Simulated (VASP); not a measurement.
A run of VASP 6.6.1 is set up as follows.

File INCAR:

```
PREC     = Accurate       # precision mode
ENCUT    = 520            # plane-wave cutoff, eV
EDIFF    = 1E-6           # SCF threshold, eV
ISMEAR   = 0              # smearing method
SIGMA    = 0.05           # smearing width, eV
LREAL    = False          # projectors in reciprocal space
LASPH    = True           # aspherical terms in the spheres
NELM     = 100            # most SCF steps
ALGO     = Fast           # electronic algorithm
ISIF     = 2              # what is computed and relaxed
LWAVE    = False          # write WAVECAR
LCHARG   = False          # write CHGCAR
GGA      = PE             # functional
IVDW     = 12             # dispersion correction
NBANDS   = 19             # bands
```

Contents of KPOINTS:

```
regular mesh
0
Gamma
  9 9 6
```

Contents of POSCAR:

```
ZrS2
1.0
    3.6354937265      0.0000000000      0.0000000000
   -1.8177468633      3.1484299225      0.0000000000
    0.0000000000      0.0000000000      5.7220639717
Zr S
1 2
Direct
    0.0310711301     -0.0137731554      0.0069399644
    0.2711910732      0.6942129775      0.2413387159
    0.6977377967      0.3195601779      0.7517213197
```

Potentials or basis: VASP PAW PBE potentials, release 64 (Zr_sv, S).

Command:

```sh
$ cat potpaw_PBE.64/Zr_sv/POTCAR potpaw_PBE.64/S/POTCAR > POTCAR
$ mpirun -np 1 vasp_std > vasp.out
```

**Question.** What does it give for the band gap on the k mesh?

**Answer.** 0.61 eV, indirect (least direct gap 1.39 eV).

**Question.** Estimate the dispersion energy per atom.

**Answer.** -0.362 eV.

**Question.** What does it give for the pressure?

**Answer.** 9.7 GPa.

Forces in eV/Å, atoms in the order of the input:
```
Zr  -2.864  1.935 -3.491
S    4.032 -2.331  3.824
S   -1.168  0.396 -0.333
```

Caveat: an odd mesh through Γ misses points on the zone boundary, where band edges often lie; forces of over 1 eV/Å show positions far from the minimum, so gaps and moduli don't describe the material at rest.

Timing: the PBE+D3(BJ) single point behind this (3 atoms in its input) needed 4.5 min of wall time on one MPI rank of AMD EPYC 9R45 (Zen 5). The host was shared, so the time is rough.
